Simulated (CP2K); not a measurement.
## TaS2 under changes of volume

One of the cells (20.351 Å³/atom); the others are scaled copies at fixed shape and fractional positions:

```
Ta S
1.0
     6.61529    0.00000    0.00000
     5.77332    3.22968    0.00000
     5.77332    1.50509    2.85754
Ta S
1 2
Direct
  0.16675 0.16675 0.16675
  0.41845 0.41845 0.41845
  0.58181 0.58181 0.58181
```

Measurements of this composition are mostly on another form, of space group No. 194.

```yaml
Program: CP2K 2026.2
Functional: PBE
Potentials_or_basis: POTENTIAL_UZH Ta GTH-PBE-q13, S GTH-PBE-q6; TZVP-MOLOPT-PBE-GTH basis
Density_cutoff: 6123 eV
k_mesh: 9 × 9 × 9
Occupations: fermi-dirac, width 0.05 eV
Spin: no spin polarisation
```

| volume (Å³/atom) | energy over the lowest point (meV/atom) | pressure (GPa) | largest force (eV/Å) |
| --- | --- | --- | --- |
| 19.130 | 36.91 | 9.6 | 1.175 |
| 19.537 | 16.92 | 6.3 | 0.809 |
| 19.944 | 4.88 | 3.3 | 0.469 |
| 20.351 | 0.00 | 0.6 | 0.155 |
| 20.758 | 1.58 | -1.8 | 0.140 |
| 21.165 | 8.97 | -4.0 | 0.410 |
| 21.572 | ? | ? | ? |

Problem. What does the run at 21.572 Å³/atom give?

Solution. Energy over the lowest point 21.61 meV/atom; pressure -5.9 GPa; largest force 0.660 eV/Å.

Worked out: A Birch-Murnaghan fit of order 3 (a polynomial in V^(-2/3)) to the other rows has its minimum at 20.45 Å³/atom with B0 = V·E''(V) = 124 GPa and B' = 4.2 at fixed shape and positions, which overstates the stiffness. It gives 21.61 meV/atom at 21.572 Å³/atom, against the run's 21.61, and -dE/dV = -5.9 GPa, against -5.9.

Energies are extrapolated to zero smearing.

Caveats: the basis of atomic orbitals isn't converged, which shifts pressures, moduli and gaps; forces of over 1 eV/Å show positions far from the minimum, so gaps and moduli don't describe the material at rest (some runs).

Cost: 7 timed runs behind this (PBE single point; inputs of 3 atoms) needed 90 s to 2 min of wall time each (median 94 s), on one thread of Arm Neoverse V1. Launch command: `OMP_NUM_THREADS=1 cp2k.psmp -i tas2_eos.inp -o tas2_eos.out`. The hosts were shared with other jobs.
